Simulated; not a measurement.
**Ta3N5, one structure, two calculations**

Cell: a computed structure from the Materials Project (it need not be an observed phase).

Space group Cmcm (No. 63); a = 3.8811, b = 10.2770, c = 10.3094 Å.

```csv
site,Wyckoff,site symmetry,x,y,z
Ta1,4c,m2m,0.5000,0.3030,0.7500
Ta2,8f,m..,0.5000,0.6333,0.9399
N7,8f,m..,0.5000,0.4529,0.8812
N8,8f,m..,0.5000,0.8081,0.0741
N11,4c,m2m,0.5000,0.2632,0.2500
```

One atom of each set is listed; the run and its k-mesh use a cell of 16 atoms with edges of 5.49, 5.49, 10.31 Å.

First run. Level of theory: DFT, PBE, plane waves and PAW, scalar-relativistic, 420 eV cutoff, Γ-centred 8×8×3 k-points, Fermi–Dirac smearing 0.02 eV.

```
site  V_zz (10²¹ V/m²)     η
 Ta1             -9.51  0.05
 Ta2             11.12  0.55
  N7             -2.36  0.82
  N8              0.75  0.01
 N11              0.82  0.05
```

Second run. The same atoms and settings, except that the gradients are read without the response of the frozen cores to their surroundings (frozen_core: stored), which the first run includes.

**Question.** Given the first result, estimate the second.

**Answer.** 

```
site   V_zz     η  change of V_zz
 Ta1  -9.30  0.11           +0.21
 Ta2  10.20  0.59           -0.92
  N7  -2.40  0.80           -0.04
  N8   0.75  0.08            0.00
 N11   0.83  0.13           +0.01
```

The largest change of V_zz is on Ta2, from 11.12 to 10.20. In per cent, |V_zz| changes by -8 to -2 on Ta, -1 to +2 on N (all sites that start above 0.5).

Without spin–orbit coupling the gradients at and beside Ta can be off by some per cent, at some sites by more.
For the first run: With these PAW files V_zz is typically within 2 to 3 % of all-electron values, but misses above 10 % occur on Ta.

Timing: two timed runs behind this (inputs of 16 atoms) needed 2 min of wall time each, on one thread of Arm Neoverse N1. Launch command: `dft run input.yaml --threads 1 --pin off --max-ram 2560MiB --backend cpu --events-out ev --progress --plain --runs-dir out`. The hosts were shared, and the program was a development build.
